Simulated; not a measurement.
A plane-wave DFT run (scalar-relativistic PAW potentials unless the input names others): input and command.

```yaml
crystal:
  lattice:
    - [1.5378861, -1.5378861, 0.0]
    - [1.5378861, 1.5378861, 0.0]
    - [0.0, 0.0, 2.62087566]
  atoms:
    - { symbol: Al, position: [0.0, 0.0, 0.0] }
    - { symbol: Ni, position: [0.5, 0.5, 0.5] }
basis:
  ecutwfc: 420
kpoints:
  mp_grid: { grid: [22, 22, 22] }
hamiltonian:
  xc: pbe
scf:
  occupations: { method: gaussian, width: 0.15 }
  max_iter: 80
output:
  forces: true
  eigenvalues: true
  stress: true
```

```bash
dft run input.yaml --threads 1 --pin off --max-ram 2560MiB --backend cpu --events-out ev --progress --plain --runs-dir out
```

Abridged log:
```
Pseudopotentials: kind: paw
Pseudopotential: Al, paw, valence charge 3, recommended cutoff 420 eV (normal)
Pseudopotential: Ni, paw, valence charge 18, recommended cutoff 420 eV (normal)
Functional definition: PBE
Crystal: 2 atoms, lattice volume = 12.397 Å³
Basis set: ecut = 420 eV, 253 PW (Γ), exchange–correlation on 30×30×36 points (8 copies of the dense FFT grid, shifted against one another)
Bands: 15, of which v1, the nominal top of the filled ones, is band 11 counted from 1 (10 counted from 0)
Symmetry: 16 space group operations
Space group: P4/mmm (ITA 123), of the structure as read, at distance tolerance 2.3e-5 Å
k-points: 936 of 10648
Initial density: superposition of atomic densities (neutral atoms: chi_scale 0, normalization atom), corrected by the library's trained network
Initial wavefunctions: pseudopotential atomic-orbital guess
Functional: x = pbe(κ = 0.804, μ = 0.21951497), c = pbe(β = 0.06672455)
SCF iter   1: F=—  HF=-6369.162670 eV  |F-HF|=—  |Δ(HF+E_count)|=         —  Δρ=2.34e-2  dr2=1.35e-2  ethr=1.77e-3  ⟨swp⟩=6.1  Hψ=75167  notcnv=0
SCF iter   2: F=—  HF=-6369.157902 eV  |F-HF|=—  |Δ(HF+E_count)|=   4.77e-3  Δρ=1.30e-2  dr2=4.97e-3  ethr=6.44e-5  ⟨swp⟩=1.2  Hψ=22005  notcnv=0  defer=1
SCF iter   3: F=—  HF=-6369.155788 eV  |F-HF|=—  |Δ(HF+E_count)|=   2.11e-3  Δρ=1.45e-3  dr2=1.16e-4  ethr=2.37e-5  ⟨swp⟩=2.3  Hψ=19243  notcnv=0  defer=1
SCF iter   4: F=—  HF=-6369.155767 eV  |F-HF|=—  |Δ(HF+E_count)|=   2.07e-5  Δρ=6.34e-4  dr2=2.35e-5  ethr=5.51e-7  ⟨swp⟩=2.5  Hψ=22773  notcnv=0  defer=1
SCF iter   5: F=—  HF=-6369.155694 eV  |F-HF|=—  |Δ(HF+E_count)|=   7.31e-5  Δρ=7.52e-5  dr2=2.28e-7  ethr=1.12e-7  ⟨swp⟩=2.4  Hψ=21040  notcnv=0  defer=1
SCF iter   6: F=-6369.155694 eV  HF=-6369.155694 eV  |F-HF|=1.05e-10  |Δ(HF+E_count)|=   1.56e-8  Δρ=7.27e-6  dr2=2.15e-9  ethr=4.76e-10  ⟨swp⟩=7.8  Hψ=70321  notcnv=0
SCF 1 converged in 6 iterations: F = -6369.155694 eV  dr2 = 2.15e-9
SCF converged after 6 iterations
Free energy (F): -6369.155694 eV
Harris-Foulkes:  -6369.155694 eV  (|F-HF|=1.05e-10)
Internal energy: -6369.148970 eV  (E = F + TS)
E sigma→0 (E₀):  -6369.152332 eV
Entropy (-TS):   -0.006724 eV (-3.362 meV/atom)
Fermi energy:    29.795704 eV
--- Forces (eV/Å), atoms counted from 1 ---
  atom   1  Al     0.00000000     0.00000000     0.00000000
  atom   2  Ni     0.00000000     0.00000000     0.00000000
--- Stress (GPa, compression-positive) ---
      463.132620       0.000000       0.000000
        0.000000     463.132620       0.000000
        0.000000       0.000000     418.900452
  P = ⅓ Tr σ = 448.3886 GPa (4483.886 kbar)
```

Q: The run was meant for a cell not far from equilibrium. What should be changed?

A: The fault is a lattice far too small (lattice vectors times 0.800). Setting it back cures it. The run converged all the same, with an energy at zero smearing 4.6 eV/atom above the reference's, pressure 448.39 GPa, largest force 0.000 eV/Å, no gap on the mesh, so convergence alone doesn't show that an input is right. A reference run of the cell with lattice vectors 1.9224 -1.9224 0.0000; 1.9224 1.9224 0.0000; 0.0000 0.0000 3.2761 Å and the atoms in their places converged with pressure 1.12 GPa, largest force 0.000 eV/Å, no gap on the mesh.

The run took 8.4 s on 1 thread of AMD EPYC 7R43 64-Core Processor (Zen 3) (shared host), peak memory 0.49 GiB.